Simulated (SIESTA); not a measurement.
# CuPd (Skaergaardite) under changes of volume

One of the cells (13.605 Å³/atom); the others are scaled copies at fixed shape and fractional positions:

```
Pd Cu
1.0
     3.00779    0.00000    0.00000
     0.00000    3.00779    0.00000
     0.00000    0.00000    3.00779
Pd Cu
1 1
Direct
  0.50000 0.50000 0.50000
  0.00000 0.00000 0.00000
```

- Program: SIESTA 5.4.2
- Functional: PBEsol
- Potentials or basis: PseudoDojo 0.4 standard (PBEsol files)
- Basis: DZP (energy shift 0.003 Ry; two zetas on semicore shells)
- Grid cutoff: 800 Ry
- Energy shift: 0.003 Ry
- k mesh: 9 × 9 × 9
- Occupations: fermi-dirac, width 0.05 eV
- Spin: no spin polarisation

```csv
volume (Å³/atom),energy over the lowest point (meV/atom),pressure (GPa)
12.538,12.24,8.4
12.805,2.56,3.6
13.072,0.00,-0.3
13.605,?,?
13.872,25.12,-9.5
14.139,42.86,-11.6
```

Problem. What does the run at 13.605 Å³/atom give?

Solution. Energy over the lowest point 11.65 meV/atom; pressure -6.6 GPa.

Worked out: A Birch-Murnaghan fit of order 3 (a polynomial in V^(-2/3)) to the other rows has its minimum at 13.06 Å³/atom with B0 = V·E''(V) = 178 GPa and B' = 4.7. It gives 11.76 meV/atom at 13.605 Å³/atom, against the run's 11.65, and -dE/dV = -6.7 GPa, against -6.6.

Energies are extrapolated to zero smearing.

Caveats: short orbitals over semicore shells can move pressures by several GPa; the basis of atomic orbitals isn't converged, which shifts pressures, moduli and gaps.

Cost: 6 timed runs behind this (PBEsol single point; inputs of 2 atoms) needed 74 to 89 s of wall time each (median 80 s), on one thread of Arm Neoverse V1. Launch command of the longest: `siesta CuPd.fdf > CuPd.out 2>&1`. The hosts were shared with other jobs, which can slow a run.
